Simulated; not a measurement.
# TaS2 (P-3m1): settings compared

One crystal, TaS2, is run at these levels: r2SCAN, SVWN5, PBE; tasks: density of states, single point, equation of state, band structure.

All numbers are computed with an electronic-structure code; they aren't measurements. Logs are shortened: lines on timing, memory, paths and dates and some standing lists are left out, and cuts for length are marked.

### Step 1. Starting point

It takes space group P-3m1 (No. 164, trigonal). The conventional cell has a = 3.350 Å, b = 3.350 Å, c = 5.860 Å, α = 90.00°, β = 90.00°, γ = 120.00°. Ta (site symmetry -3m) has 6 S at 2.43 Å as nearest neighbours. S (site symmetry 3m) has 3 Ta at 2.43 Å as nearest neighbours.

### Step 2. Density of states, r2SCAN

File input.yaml:

```yaml
crystal:
  lattice:
    - [3.35, 0.0, 0.0]
    - [-1.675, 2.9011851027, 0.0]
    - [0.0, 0.0, 5.86]
  atoms:
    - { symbol: Ta, position: [0.0, 0.0, 0.0] }
    - { symbol: S, position: [0.6666666667, 0.3333333333, 0.75] }
    - { symbol: S, position: [0.3333333333, 0.6666666667, 0.25] }
hamiltonian:
  xc: r2scan
  pseudopotentials: { kind: paw }
kpoints:
  mp_grid: { grid: [9, 9, 5] }
scf:
  occupations: { method: fermi_dirac, width: 0.05 }
  n_extra_bands: 7
output:
  forces: true
  stress: true
  eigenvalues: true
  dos: { projected: false, de: 0.05, nscf_kmesh: { grid: [14, 14, 8] } }
```

Potentials or basis: built-in PAW.

Launch:

```
> dft run input.yaml --threads 2 --pin off --max-ram 5120MiB --backend cpu --events-out ev --progress --plain --runs-dir out
```

The log of the run:

```text
Warning: RAYON_NUM_THREADS=2 ignored (pool sized by the plan → 2); use --threads N
scf.n_extra_bands = 7 over 13 filled bands (N_el = 25.0): the run solves 20 bands
Engine: dft, aarch64-unknown-linux-gnu
Pseudopotentials: kind: paw
Pseudopotential: Ta, paw, valence charge 13, recommended cutoff 500 eV (meta_gga), Ta.paw
Pseudopotential: S, paw, valence charge 6, recommended cutoff 500 eV (meta_gga), S.paw
Functional definition: r2SCAN
  parameter k0 = 0.174
  parameter k1 = 0.065
  parameter a1 = 4.9479
  exchange = r2scan_x(k0 = k0, k1 = k1, a1 = a1)
  correlation = r2scan_c
Crystal: 3 atoms, lattice volume = 56.953 Å³
Basis set: ecut = 500 eV, 1425 PW (Γ), exchange–correlation on 100×100×180 points (64 copies of the dense FFT grid, shifted against one another)
Bands: 20, of which v1, the nominal top of the filled ones, is band 13 counted from 1 (12 counted from 0)
Symmetry: 12 space group operations
Space group: P-3m1 (ITA 164), of the structure as read, at distance tolerance 3.8e-5 Å
k-points: 50 of 405
Non-local potential: Ta, projectors of the file, l = 0: 3, l = 1: 2, l = 2: 2, l = 3: 1
Non-local potential: S, projectors of the file, l = 0: 2, l = 1: 2, l = 2: 2
PAW form: soft (Blöchl's): semilocal exchange-correlation on the pseudo side does not see the compensation charge
PAW frozen core: Ta, regenerated for the run's functional (the file was generated under x = pbe(κ = 0.804, μ = 0.2195149727645171), c = pbe(β = 0.06672455060314922))
PAW frozen core: S, regenerated for the run's functional (the file was generated under x = pbe(κ = 0.804, μ = 0.2195149727645171), c = pbe(β = 0.06672455060314922))
PAW one-centre angular grid: Ta, 590 points (default); XC on 160 Gauss nodes
PAW one-centre angular grid: S, 302 points (default); XC on 160 Gauss nodes
Initial density: superposition of atomic densities (neutral atoms: chi_scale 0, normalization atom), corrected by the library's trained network
Initial wavefunctions: pseudopotential atomic-orbital guess
Functional: x = r2scan, c = r2scan; τ floored in thin density (d = 2e-4 eV/Å³)
SCF iter   1: F=—  HF=-11759.357660 eV  |F-HF|=—  |Δ(HF+E_count)|=         —  Δρ=5.39e-3  dr2=1.96e-2  dr2_τ=4.92e-2  ethr=1.77e-3  ⟨swp⟩=6.0  Hψ=5820  notcnv=0  defer=7
preconditioner: auto → LDOS  [metal: Δε(μ)=0.054 eV  Ē_g=11.444 eV  σ=0.050 eV  W_gap=0.25  n_scr=10 (ndim 8)  ℏωp=20.3 eV  f_vac=0.012  D(μ)=1.80/eV (n_scr^D=10)  β→1.0]
SCF iter   2: F=—  HF=-11759.401502 eV  |F-HF|=—  |Δ(HF+E_count)|=   4.38e-2  Δρ=3.02e-3  dr2=6.95e-3  dr2_τ=1.99e-4  ethr=7.84e-5  ⟨swp⟩=2.0  Hψ=2086  notcnv=0  defer=91
SCF iter   3: F=—  HF=-11759.400361 eV  |F-HF|=—  |Δ(HF+E_count)|=   1.14e-3  Δρ=1.10e-3  dr2=1.61e-3  dr2_τ=5.86e-5  ethr=2.78e-5  ⟨swp⟩=2.0  Hψ=1420  notcnv=0  defer=91
SCF iter   4: F=—  HF=-11759.400254 eV  |F-HF|=—  |Δ(HF+E_count)|=   1.07e-4  Δρ=3.91e-4  dr2=6.01e-5  dr2_τ=1.50e-5  ethr=6.45e-6  ⟨swp⟩=2.0  Hψ=1126  notcnv=0  defer=91
SCF iter   5: F=—  HF=-11759.400267 eV  |F-HF|=—  |Δ(HF+E_count)|=   1.25e-5  Δρ=7.90e-5  dr2=4.83e-6  dr2_τ=1.91e-7  ethr=2.40e-7  ⟨swp⟩=2.3  Hψ=1359  notcnv=0  defer=91
SCF iter   6: F=—  HF=-11759.400267 eV  |F-HF|=—  |Δ(HF+E_count)|=   4.89e-7  Δρ=1.65e-5  dr2=1.17e-7  dr2_τ=9.68e-9  ethr=1.93e-8  ⟨swp⟩=2.3  Hψ=1291  notcnv=0  defer=91
SCF iter   7: F=-11759.400267 eV  HF=-11759.400267 eV  |F-HF|=1.06e-8  |Δ(HF+E_count)|=   8.92e-8  Δρ=3.94e-6  dr2=1.58e-8  dr2_τ=5.15e-10  ethr=4.00e-10  ⟨swp⟩=10.2  Hψ=4898  notcnv=0
SCF 1 converged in 7 iterations: F = -11759.400267 eV  dr2 = 1.58e-8
NSCF: frozen V_eff on 168 k-points
SCF converged after 7 iterations
Free energy (F): -11759.400267 eV
Harris-Foulkes:  -11759.400267 eV  (|F-HF|=1.06e-8)
Internal energy: -11759.385716 eV  (E = F + TS)
E sigma→0 (E₀):  -11759.392992 eV
Entropy (-TS):   -0.014551 eV (-4.850 meV/atom)
Fermi energy:    10.677361 eV
--- Per-component energies (eV) ---
  E_band       = -205.156572
  E_kinetic    = 584.612229
  E_local      = -1415.531834  (includes V_loc(G=0)·N_el)
  E_nonlocal   = 71.420313
  E_hartree    = 539.384045
  E_xc         = -389.823082
  E_vxc        = -413.322446  (∫ρ·V_xc dr)
  E_paw        = -9642.261748  (= ΣΔE_a)
  E_vpaw       = -131.022446  (= ΣTr[D̂ρ^β])
  E_aug_tail   = 0.000080  (compensation charges beyond the density's cutoff)
  E_vtau       = 19.915776  (kinetic-family band-sum trace: ∫τ·v_τ [+ j·A + Jᵃ·Aᵃ] dr)
  E_ewald      = -1506.209906
  E_core_change = -0.975814  (= ΣΔE_core)
  E_smearing   = -0.014551  (= −TS)
  E_closure    = 0.000000  (closes the sum)
  Σ components = -11759.400267   (vs F -11759.400267, Δ=0.00e0)
--- Forces (eV/Å), atoms counted from 1 ---
  atom   1  Ta    -0.00000000     0.00000000     0.00000000
  atom   2  S     -0.00000000     0.00000000    -1.00315037
  atom   3  S      0.00000000     0.00000000     1.00315037
  max |Σ_I F_I| component: 2.22e-16 eV/Å
--- Stress (GPa, compression-positive) ---
        6.838318      -0.000000       0.000000
       -0.000000       6.838318       0.000000
        0.000000       0.000000       9.817424
  P = ⅓ Tr σ = 7.8314 GPa (78.314 kbar)
--- Band table (eV; the first three rows and the last of 50) ---
  k-point 0: bands = ["-60.0862", "-25.9322", "-25.8971", "-25.8971", "-5.2998", "-3.1500", "3.3416", "6.0639", "6.0639", "9.1050", "9.6650", "9.6650", "10.6949", "10.6949", "11.0036", "14.8766", "14.8766", "16.2729", "16.9043", "19.9303"]
  k-point 1: bands = ["-60.0862", "-25.9323", "-25.8971", "-25.8971", "-5.2195", "-3.3140", "3.6975", "6.0741", "6.0741", "8.2763", "9.6155", "9.6155", "10.6849", "10.6849", "11.5045", "15.0179", "15.0179", "16.2807", "17.4168", "20.0227"]
  k-point 2: bands = ["-60.0862", "-25.9324", "-25.8971", "-25.8971", "-5.0601", "-3.5995", "4.4646", "6.0909", "6.0909", "7.0745", "9.5378", "9.5378", "10.6684", "10.6684", "11.9582", "15.2602", "15.2602", "16.4626", "18.2732", "20.1294"]
  k-point 49: bands = ["-60.0701", "-26.1155", "-26.1155", "-25.8592", "-3.0652", "-3.0652", "4.7559", "4.7559", "4.8347", "6.6435", "6.7966", "6.7966", "12.0260", "12.2840", "12.2840", "15.8003", "15.8003", "18.1331", "19.4671", "19.4671"]
```

It took 8.1 s on 2 threads of Arm Neoverse V1, shared host; peak memory 0.48 GiB.

Results:

* Free energy: -11759.4003 eV
* Pressure: 7.8 GPa
* Largest force: 1.003 eV/Å
* Band gap on the k mesh: none (metal or under the smearing width)
* Density of states at the Fermi level: 1.70 states/eV per cell

Forces in eV/Å, atoms in the order of the input:
```
Ta   0.000  0.000  0.000
S    0.000  0.000 -1.003
S    0.000  0.000  1.003
```

Stress tensor (GPa, compression positive):
```
6.84 0.00 0.00
0.00 6.84 0.00
0.00 0.00 9.82
```

States per cell in windows of 1 eV (zero at the Fermi level; states under -8 eV left out):
| from (eV) | total |
| --- | --- |
| -8.0 | 0.41 |
| -7.0 | 1.74 |
| -6.0 | 2.19 |
| -5.0 | 3.66 |
| -4.0 | 1.89 |
| -3.0 | 1.82 |
| -2.0 | 0.36 |
| -1.0 | 1.04 |
| 0.0 | 1.31 |
| 1.0 | 1.53 |
| 2.0 | 2.04 |
| 3.0 | 1.18 |
| 4.0 | 1.88 |
| 5.0 | 1.09 |
| 6.0 | 1.51 |
| 7.0 | 1.89 |

Caveat: the PAW data sets come from PBE, with cores solved anew for the run's functional, which leaves a small shift of forces and pressure; forces of over 1 eV/Å show positions far from the minimum, so gaps and moduli don't describe the material at rest. Spin-orbit coupling is left out, which matters for the levels of Ta.

### Step 3. Single point, SVWN5, 17.85 Å³/atom (volume scaled by 0.94)

File input.yaml:

```yaml
crystal:
  lattice:
    - [3.2816134642, 0.0, 0.0]
    - [-1.6408067321, 2.8419606254, 0.0]
    - [0.0, 0.0, 5.7403745971]
  atoms:
    - { symbol: Ta, position: [0.0, 0.0, 0.0] }
    - { symbol: S, position: [0.6666666667, 0.3333333333, 0.75] }
    - { symbol: S, position: [0.3333333333, 0.6666666667, 0.25] }
hamiltonian:
  xc: { exchange: slater, correlation: vwn5 }
  pseudopotentials: { kind: paw }
kpoints:
  mp_grid: { grid: [9, 9, 5] }
scf:
  occupations: { method: fermi_dirac, width: 0.05 }
output:
  forces: true
  stress: true
  eigenvalues: true
```

Potentials or basis: built-in PAW.

Launch:

```
> dft run input.yaml --threads 2 --pin off --max-ram 5120MiB --backend cpu --events-out ev --progress --plain --runs-dir out
```

The log of the run:

```text
Warning: RAYON_NUM_THREADS=2 ignored (pool sized by the plan → 2); use --threads N
Engine: dft, aarch64-unknown-linux-gnu
Pseudopotentials: kind: paw
Pseudopotential: Ta, paw, valence charge 13, recommended cutoff 420 eV (normal), Ta.paw
Pseudopotential: S, paw, valence charge 6, recommended cutoff 420 eV (normal), S.paw
Functional definition: unnamed
  exchange = slater_x
  correlation = vwn5_c
Crystal: 3 atoms, lattice volume = 53.536 Å³
Basis set: ecut = 420 eV, 1051 PW (Γ)
Bands: 17, of which v1, the nominal top of the filled ones, is band 13 counted from 1 (12 counted from 0)
Symmetry: 12 space group operations
Space group: P-3m1 (ITA 164), of the structure as read, at distance tolerance 3.8e-5 Å
k-points: 50 of 405
Non-local potential: Ta, projectors of the file, l = 0: 3, l = 1: 2, l = 2: 2, l = 3: 1
Non-local potential: S, projectors of the file, l = 0: 2, l = 1: 2, l = 2: 2
PAW form: soft (Blöchl's): semilocal exchange-correlation on the pseudo side does not see the compensation charge
PAW frozen core: Ta, regenerated for the run's functional, and the local potential with it (the file was generated under x = pbe(κ = 0.804, μ = 0.2195149727645171), c = pbe(β = 0.06672455060314922))
PAW frozen core: S, regenerated for the run's functional, and the local potential with it (the file was generated under x = pbe(κ = 0.804, μ = 0.2195149727645171), c = pbe(β = 0.06672455060314922))
PAW one-centre angular grid: Ta, 590 points (default); XC on 64 Gauss nodes
PAW one-centre angular grid: S, 110 points (default); XC on 64 Gauss nodes
Initial density: superposition of atomic densities (neutral atoms: chi_scale 0, normalization atom), corrected by the library's trained network
Initial wavefunctions: pseudopotential atomic-orbital guess
Functional: x = slater, c = vwn5
SCF iter   1: F=—  HF=-11425.960272 eV  |F-HF|=—  |Δ(HF+E_count)|=         —  Δρ=8.16e-3  dr2=5.04e-2  ethr=1.77e-3  ⟨swp⟩=5.8  Hψ=4833  notcnv=0
preconditioner: auto → Kerker (q_TF=auto, 2.403 Å⁻¹)  [metal: Δε(μ)=0.051 eV  Ē_g=9.206 eV  σ=0.050 eV  W_gap=0.25  n_scr=10 (ndim 8)  ℏωp=20.9 eV  f_vac=0.009  D(μ)=1.72/eV (n_scr^D=10)]
SCF iter   2: F=—  HF=-11425.950145 eV  |F-HF|=—  |Δ(HF+E_count)|=   1.01e-2  Δρ=3.52e-3  dr2=5.24e-3  ethr=2.02e-4  ⟨swp⟩=2.0  Hψ=1442  notcnv=0
SCF iter   3: F=—  HF=-11425.948844 eV  |F-HF|=—  |Δ(HF+E_count)|=   1.30e-3  Δρ=1.18e-3  dr2=6.22e-4  ethr=2.09e-5  ⟨swp⟩=1.5  Hψ=912  notcnv=0
SCF iter   4: F=—  HF=-11425.948751 eV  |F-HF|=—  |Δ(HF+E_count)|=   9.34e-5  Δρ=1.98e-4  dr2=6.99e-5  ethr=2.49e-6  ⟨swp⟩=2.4  Hψ=1274  notcnv=0
SCF iter   5: F=—  HF=-11425.948746 eV  |F-HF|=—  |Δ(HF+E_count)|=   4.63e-6  Δρ=5.78e-5  dr2=6.13e-6  ethr=2.80e-7  ⟨swp⟩=1.9  Hψ=1073  notcnv=0
SCF iter   6: F=—  HF=-11425.948745 eV  |F-HF|=—  |Δ(HF+E_count)|=   8.82e-7  Δρ=1.61e-5  dr2=2.76e-7  ethr=2.45e-8  ⟨swp⟩=2.0  Hψ=1131  notcnv=0
SCF iter   7: F=-11425.948745 eV  HF=-11425.948745 eV  |F-HF|=6.55e-10  |Δ(HF+E_count)|=   4.13e-8  Δρ=2.84e-6  dr2=4.52e-9  ethr=4.00e-10  ⟨swp⟩=5.5  Hψ=3353  notcnv=0
SCF 1 converged in 7 iterations: F = -11425.948745 eV  dr2 = 4.52e-9
SCF converged after 7 iterations
Free energy (F): -11425.948745 eV
Harris-Foulkes:  -11425.948745 eV  (|F-HF|=6.55e-10)
Internal energy: -11425.934726 eV  (E = F + TS)
E sigma→0 (E₀):  -11425.941736 eV
Entropy (-TS):   -0.014019 eV (-4.673 meV/atom)
Fermi energy:    11.329042 eV
--- Per-component energies (eV) ---
  E_band       = -169.785809
  E_kinetic    = 589.621450
  E_local      = -1389.310166  (includes V_loc(G=0)·N_el)
  E_nonlocal   = 80.327278
  E_hartree    = 532.149581
  E_xc         = -413.187126
  E_vxc        = -384.375232  (∫ρ·V_xc dr)
  E_paw        = -9288.502350  (= ΣΔE_a)
  E_vpaw       = -130.347251  (= ΣTr[D̂ρ^β])
  E_aug_tail   = 0.000149  (compensation charges beyond the density's cutoff)
  E_ewald      = -1537.598270
  E_core_change = 0.564729  (= ΣΔE_core)
  E_smearing   = -0.014019  (= −TS)
  E_closure    = 0.000000  (closes the sum)
  Σ components = -11425.948745   (vs F -11425.948745, Δ=0.00e0)
--- Forces (eV/Å), atoms counted from 1 ---
  atom   1  Ta     0.00000000     0.00000000     0.00000000
  atom   2  S      0.00000000     0.00000000    -1.90735473
  atom   3  S      0.00000000    -0.00000000     1.90735473
  max |Σ_I F_I| component: 0.00e0 eV/Å
--- Stress (GPa, compression-positive) ---
        9.770900       0.000000       0.000000
        0.000000       9.770900      -0.000000
        0.000000      -0.000000      15.082300
  P = ⅓ Tr σ = 11.5414 GPa (115.414 kbar)
--- Band table (eV; the first three rows and the last of 50) ---
  k-point 0: bands = ["-57.1125", "-23.7056", "-23.6213", "-23.6213", "-4.1191", "-1.7399", "3.9887", "6.8770", "6.8770", "10.0838", "10.6980", "10.6980", "11.3082", "11.3082", "11.5368", "15.7070", "15.7070"]
  k-point 1: bands = ["-57.1125", "-23.7057", "-23.6213", "-23.6213", "-4.0305", "-1.9378", "4.3775", "6.8871", "6.8871", "9.1205", "10.6425", "10.6425", "11.2964", "11.2964", "12.1821", "15.8712", "15.8712"]
  k-point 2: bands = ["-57.1125", "-23.7059", "-23.6213", "-23.6213", "-3.8528", "-2.2760", "5.2044", "6.9037", "6.9037", "7.8414", "10.5566", "10.5566", "11.2763", "11.2763", "12.7077", "16.1571", "16.1571"]
  k-point 49: bands = ["-57.0916", "-23.8952", "-23.8952", "-23.6150", "-1.6812", "-1.6812", "5.4890", "5.4890", "5.6407", "7.5233", "7.7137", "7.7137", "12.6162", "12.8963", "12.8963", "16.6296", "16.6296"]
```

Run time: 1.4 s. Hardware: 2 threads of Arm Neoverse V1, shared host; peak memory 0.33 GiB.

What came out:

| Property | Result |
| --- | --- |
| Free energy | -11425.9487 eV |
| Pressure | 11.5 GPa |
| Largest force | 1.907 eV/Å |
| Band gap on the k mesh | none (metal or under the smearing width) |

Caveat: the PAW data sets come from PBE, with cores solved anew for the run's functional, which leaves a small shift of forces and pressure; forces of over 1 eV/Å show positions far from the minimum, so gaps and moduli don't describe the material at rest.

### Step 4. Single point, SVWN5, 18.23 Å³/atom (volume scaled by 0.96)

Changes to input.yaml since step 3:

```diff
@@ -2,5 +2,5 @@
   lattice:
-    - [3.2816134642, 0.0, 0.0]
-    - [-1.6408067321, 2.8419606254, 0.0]
-    - [0.0, 0.0, 5.7403745971]
+    - [3.3047241796, 0.0, 0.0]
+    - [-1.6523620898, 2.8619750921, 0.0]
+    - [0.0, 0.0, 5.7808011022]
   atoms:
@@ -20 +20,5 @@
   eigenvalues: true
+  write_density: true
+  write_potential: true
+  elf: true
+  volumetric_format: npy
```

Launch:

```
> dft run input.yaml --threads 2 --pin off --max-ram 5120MiB --backend cpu --events-out ev --progress --plain --runs-dir out
```

Wall time 1.8 s (2 threads of Arm Neoverse V1, shared host); peak memory 0.33 GiB.

It converged, with:

| Property | Result |
| --- | --- |
| Free energy | -11426.0173 eV |
| Pressure | 7.8 GPa |
| Largest force | 1.500 eV/Å |
| Band gap on the k mesh | none (metal or under the smearing width) |

Caveat: the PAW data sets come from PBE, with cores solved anew for the run's functional, which leaves a small shift of forces and pressure; forces of over 1 eV/Å show positions far from the minimum, so gaps and moduli don't describe the material at rest.

(Part 1 of 2 ends here.)
